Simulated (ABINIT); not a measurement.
**MgTe in ABINIT: the effect of strain**

The system is MgTe.

```
CELL_PARAMETERS angstrom
0.00000 3.23200 3.23200
3.23200 0.00000 3.23200
3.23200 3.23200 0.00000
ATOMIC_POSITIONS crystal
Te 0.25000 0.25000 0.25000
Mg 0.00000 0.00000 0.00000
```

The cell comes from a database or a generator and needn't be the stable form of this composition.

The cell isn't the ideal one: uniaxial strain of 0 %.

Alike in all runs:

| Item | Value |
| --- | --- |
| Program | ABINIT 10.8.3 (patched build) |
| Task | single point |
| Functional | PBE |
| Potentials or basis | JTH PAW PBE v2.0 |
| Cutoff | 517 eV |
| k mesh | 7 × 7 × 7 |
| Occupations | fermi-dirac, width 0.05 eV |
| Spin | no spin polarisation |
| Fine-grid cutoff | 1034.03 eV |

| strain | gap on the mesh (eV) | pressure (GPa) |
| --- | --- | --- |
| uniaxial 0 per cent | 2.42 | 0.6 |
| uniaxial minus 4 per cent | 2.53 | 2.2 |
| uniaxial minus 2 per cent | 2.47 | 1.4 |
| uniaxial minus 1 per cent | 2.45 | 1.0 |
| uniaxial 1 per cent | 2.37 | 0.3 |
| uniaxial 2 per cent | 2.31 | -0.1 |
| uniaxial 4 per cent | ? | ? |

Task: What does the run with strain uniaxial 4 per cent give?

Result: gap on the mesh 2.20 eV; pressure -0.7 GPa.

Caveats: spin-orbit coupling is left out, which moves the levels of the heavy elements; an odd mesh through Γ misses points on the zone boundary, where band edges often lie (some runs).

Time and hardware: 7 timed runs behind this (PBE single point; inputs of 2 atoms) needed 18 to 32 s of wall time each (median 31 s), on one thread of Arm Neoverse V1. Launch command: `abinit run.abi > log 2>&1`. The hosts were shared with other jobs, which can slow a run.
